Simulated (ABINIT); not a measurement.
Here is an ABINIT 10.8.3 (patched build) calculation.

File run.abi:

```
# Pseudopotentials
pp_dirpath "./"
pseudos "Ta.GGA_PBE-JTH.xml, C.GGA_PBE-JTH.xml"

# Structure
acell 3*1.0 Angstrom
rprim
     3.1059000000     0.0000000000     0.0000000000
    -1.5529500000     2.6897883016     0.0000000000
     0.0000000000     0.0000000000     4.9464000000
ntypat 2
znucl 73 6
natom 3
typat 1 1 2
xred
     0.6666666667     0.3333333333     0.7479900000
     0.3333333333     0.6666666667     0.2520100000
     0.0000000000     0.0000000000     0.0000000000

# Plane-wave basis
ecut 23.0
pawecutdg 45.0

# k points
kptopt 1
ngkpt 10 10 6
nshiftk 1
shiftk 0.0 0.0 0.0

# Exchange and correlation
ixc -497498
usekden 1
pawxcdev 0

# Bands and occupations
nband 19
occopt 3
tsmear 0.05 eV

# SCF cycle
nstep 100
tolvrs 1.0e-7

# Output
iomode 3
prtwf 0
prteig 0
prtebands 0
enunit 1
prtden 1
prtvha 1
prtvclmb 1
prtpot 1
```

Potentials or basis: JTH PAW PBE v2.0.

Run with:

```sh
$ abinit run.abi > log 2>&1
```

Question: Estimate the largest force.

Answer: 0.304 eV/Å.

Question: Predict the pressure.

Answer: 1.9 GPa.

Forces on the atoms (eV/Å):
```
Ta   0.000  0.000 -0.304
Ta   0.000  0.000  0.304
C    0.000  0.000  0.000
```

Caveat: the PAW data sets were made with another functional, which shifts forces and pressure a little. The run has no spin-orbit coupling, so splittings on Ta are missing.

The r2SCAN single point behind this (3 atoms in its input) needed 5.1 min on one thread of Arm Neoverse V1. The host was shared, so the time is rough.
